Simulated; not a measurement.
**TiRu under changes of volume**

One of the cells (14.425 Å³/atom); the others are scaled copies at fixed shape and fractional positions:

```xyz
2
Lattice="3.0670 0.0000 0.0000 0.0000 3.0670 0.0000 0.0000 0.0000 3.0670" Properties=species:S:1:pos:R:3 pbc="T T T"
Ru    0.0000    0.0000    0.0000
Ti    1.5335    1.5335    1.5335
```

* Program: an electronic-structure code
* Functional: PBE
* Potentials or basis: built-in PAW
* Cutoff: 420 eV (not typed: the program's choice for these potentials)
* k mesh: 9 × 9 × 9
* Occupations: fermi-dirac, width 0.05 eV
* Spin: no spin polarisation

```csv
volume (Å³/atom),energy over the lowest point (meV/atom),pressure (GPa)
13.559,?,?
13.848,31.34,13.4
14.136,11.97,8.1
14.425,1.83,3.2
14.713,0.00,-1.1
15.002,5.65,-5.1
15.290,18.02,-8.6
```

Task: What does the run at 13.559 Å³/atom give?

Result: Energy over the lowest point 60.99 meV/atom; pressure 19.4 GPa.

Worked out: A Birch-Murnaghan fit of order 3 (a polynomial in V^(-2/3)) to the other rows has its minimum at 14.64 Å³/atom with B0 = V·E''(V) = 217 GPa and B' = 4.4. It gives 61.07 meV/atom at 13.559 Å³/atom, against the run's 60.99, and -dE/dV = 19.6 GPa, against 19.4.

Energies are extrapolated to zero smearing.

Cost: 7 timed runs behind this (PBE single point; inputs of 2 atoms) took 0.81 to 1.1 s of wall time each (median 0.89 s), on 2 threads of Intel Xeon Platinum 8259CL (Skylake/Cascade Lake). Launch command: `dft run input.yaml --threads 2 --pin off --max-ram 5120MiB --backend cpu --events-out ev --progress --plain --runs-dir out`. The hosts were shared, and the program was a development build.
